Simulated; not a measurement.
The calculation used an electronic-structure code, DFT PBE, scalar-relativistic, plane waves, PAW. All cells share a 420 eV cutoff and Γ-centred k meshes spaced at most about 0.3 Å⁻¹ (about 0.25 or finer for metals, 2π included). No spin polarisation.

These are static total energies at zero pressure.

Two forms of Re₂W were relaxed alike.

A.

Space group Fd-3m:1 (No. 227). a = 7.251 Å, b = 7.251 Å, c = 7.251 Å, α = 90.00°, β = 90.00°, γ = 90.00°
```csv
atom,site,symmetry,x,y,z
Re,16d,.-3m,0.1250,0.6250,0.1250
W,8a,-43m,0.5000,0.0000,0.5000
```

B.

Space group P6_3/mmc (No. 194). a = 5.127 Å, b = 5.127 Å, c = 8.367 Å, α = 90.00°, β = 90.00°, γ = 120.00°
```
atom  site  symmetry       x       y       z
  Re    2a      -3m.  0.0000  0.0000  0.0000
  Re    6h       mm2  0.1721  0.3443  0.7500
   W    4f       3m.  0.6667  0.3333  0.9327
```

**Question.** Which is lower in energy, and by how much?

**Answer.** B is lower, by 44 meV/atom. A has the cubic Laves (C15) type, space group Fd-3m (No. 227), 15.9 Å³/atom and no gap on its mesh; B has the hexagonal Laves (C14) type, space group P6_3/mmc (No. 194), 15.9 Å³/atom and no gap. Even the lower one lies +0.19 eV/atom against the reference forms of the elements (uncorrected), so neither is stable at this level. In A, Re is surrounded by 6 Re at 2.56 Å and 6 W at 3.01 Å; W is surrounded by 12 Re at 3.01 Å and 4 W at 3.14 Å. In B, Re on a site of symmetry -3m is surrounded by 6 Re at 2.59 Å and 6 W at 3.01 Å; Re on a site of symmetry mm2 has 6 Re at 2.48–2.65 Å and 6 W at 2.98–3.02 Å; W has 12 Re at 2.98–3.02 Å and 4 W at 3.06–3.17 Å. Origin: A, invented; B, reached from a Materials Project cell.

Spin–orbit coupling, which can matter for Re and W, is left out. Cells relaxed within their symmetry can be saddle points.
